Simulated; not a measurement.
A generator proposed this cell of Al₅W.

```
CELL_PARAMETERS angstrom
4.37469 0.00000 0.00000
-2.18735 3.78859 0.00000
0.00000 0.00000 5.92586
ATOMIC_POSITIONS crystal
Al 0.66667 0.33333 0.50000
Al 0.22829 0.33457 0.50000
Al 0.66543 0.89373 0.50000
Al 0.10627 0.77171 0.50000
Al 0.66667 0.33333 0.00000
W 0.33333 0.66667 0.00000
```

Computed with an electronic-structure code, DFT PBE, scalar-relativistic, plane waves, PAW. Settings: cutoff 420 eV, Γ-centred mesh 6×6×4 on the computed 6-atom cell, Gaussian smearing of 0.10 eV; no spin polarisation.

The zero of energy is the elements' standard structures at the same level; no fitted shifts are applied.

**Question.** What does a single point on this coarse mesh give?

**Answer.** The pressure is 52.2 GPa (the mean over three directions, positive in compression), the largest force is 7.49 eV/Å, and the energy is +2.72 eV/atom against the elements. The shortest distance is 1.92 Å.

**Question.** How much does it gain on relaxing, and where does it end?

**Answer.** Relaxing gains about 2.0 eV/atom (the start's value is from the coarse mesh, so the gain is rough) in 15 ionic steps and ends at +0.76 eV/atom on the finer mesh. The symmetry goes from P-6 (No. 174) to P-6m2 (No. 187). The volume per atom grows by 19.3 %, from 16.4 to 19.5 Å³. The shortest distance goes from 1.92 Å (Al–Al) to 2.41 Å (Al–Al). Conventional cell: a = 5.296 Å, c = 4.824 Å. Around Al on a site of symmetry -6m2 lie 2 Al at 2.41 Å and 6 Al at 2.65 Å; Al on a site of symmetry mm2 is surrounded by 6 Al at 2.62–2.68 Å and 2 W at 2.85 Å; W has 6 Al at 2.85 Å and 3 Al at 3.06 Å; 1 more site not described.

The last run used a 12×12×8 mesh (in the run's order of axes) for its 6-atom cell and Gaussian smearing of 0.10 eV. These runs have no spin–orbit coupling, which can matter for W. The relaxation can't lower the symmetry of the start. Symmetry constrained the relaxation, so the result can be a saddle point. Another cell of Al5W relaxed alike, in P6_322 (a Materials Project cell), lies 0.92 eV/atom lower, so this cell isn't the stable form at this level.

Wall-clock times, where recorded: PBE single point (6 atoms), 5 s; PBE cell relaxation (3 runs, 6 to 12 atoms), 61 s to 3 min each. They ran on one thread of Intel Xeon Platinum 8259CL (Skylake/Cascade Lake). Launch command: `dft run input.yaml --threads 1 --pin off --max-ram 2560MiB --backend cpu --events-out ev --progress --plain --runs-dir out`. Each time covers all that its run computed. The hosts were shared, so the times are rough. The program was a development build.
